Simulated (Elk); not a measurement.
## Compton profiles of PbSe (Fm-3m)

```
CELL_PARAMETERS angstrom
0.00000 3.06065 3.06065
3.06065 0.00000 3.06065
3.06065 3.06065 0.00000
ATOMIC_POSITIONS crystal
Pb 0.00000 0.00000 0.00000
Se 0.50000 0.50000 0.50000
```

Conventional cell: a = 6.121 Å, b = 6.121 Å, c = 6.121 Å, α = 90.00°, β = 90.00°, γ = 90.00°. Pb (atom 1) has 6 Se at 3.06 Å as nearest neighbours. Around Se (atom 2) lie 6 Pb at 3.06 Å.

Computed, not measured; unless marked otherwise by LDA, all-electron APW+lo in Elk 11.2.3 with local patches, scalar-relativistic. k mesh 8×8×8, Fermi-Dirac smearing of 0.027 eV, RKmax 7.5. Cell and positions are as listed in the database, not relaxed.

The momentum density of the 30 electrons in bands (cores left out) is summed up to 8 bohr⁻¹ and integrated over planes: J(p) = ∬ ρ(p) d²p⊥, in electrons a cell per bohr⁻¹, impulse approximation, no correlation correction.

(1) What are the directional profiles (Cartesian directions)?

(2) How many electrons have |p| along the first direction under 4 bohr⁻¹, and how large is the anisotropy?

Answers

(1) 

| p (bohr⁻¹) | J[100] | J[110] | J[111] |
| --- | --- | --- | --- |
| 0.00 | 10.212 | 10.204 | 10.129 |
| 0.25 | 9.424 | 9.616 | 9.705 |
| 0.50 | 8.140 | 8.142 | 8.167 |
| 0.75 | 6.419 | 5.954 | 5.824 |
| 1.00 | 3.873 | 4.075 | 4.121 |
| 1.25 | 3.462 | 3.405 | 3.422 |
| 1.50 | 2.979 | 2.993 | 2.979 |
| 1.75 | 2.575 | 2.575 | 2.585 |
| 2.00 | 2.169 | 2.212 | 2.210 |
| 2.25 | 1.857 | 1.868 | 1.862 |
| 2.50 | 1.566 | 1.549 | 1.556 |
| 2.75 | 1.318 | 1.296 | 1.294 |
| 3.00 | 1.081 | 1.083 | 1.078 |
| 3.25 | 0.886 | 0.897 | 0.901 |
| 3.50 | 0.753 | 0.754 | 0.754 |
| 3.75 | 0.636 | 0.638 | 0.635 |
| 4.00 | 0.543 | 0.537 | 0.538 |

(2) Twice the area under J[100] is 26.26 (the cutoff trims the planes, and the coarse grid in p adds an error of a per cent or so) of 30; the rest lies at higher momentum, in the tails that orthogonality to the cores and any tightly bound shells give, or beyond the cutoff. Against J[100], the largest difference is J[111] − J[100] near p = 0.75, -0.595, or -5.8 % of J(0).

Caveats: no spin-orbit coupling on heavy atoms; this read-out of Elk was held against a second program or published values on a few crystals only; momentum cutoff trims the tails of tight shells.

Cost: the Elk run behind this (2 atoms in its input, one SCF iteration) took 1.9 min of wall time on one thread of Arm Neoverse V1. Launch command: `OMP_NUM_THREADS=1 elk`. The host was shared with other jobs, which can slow a run.
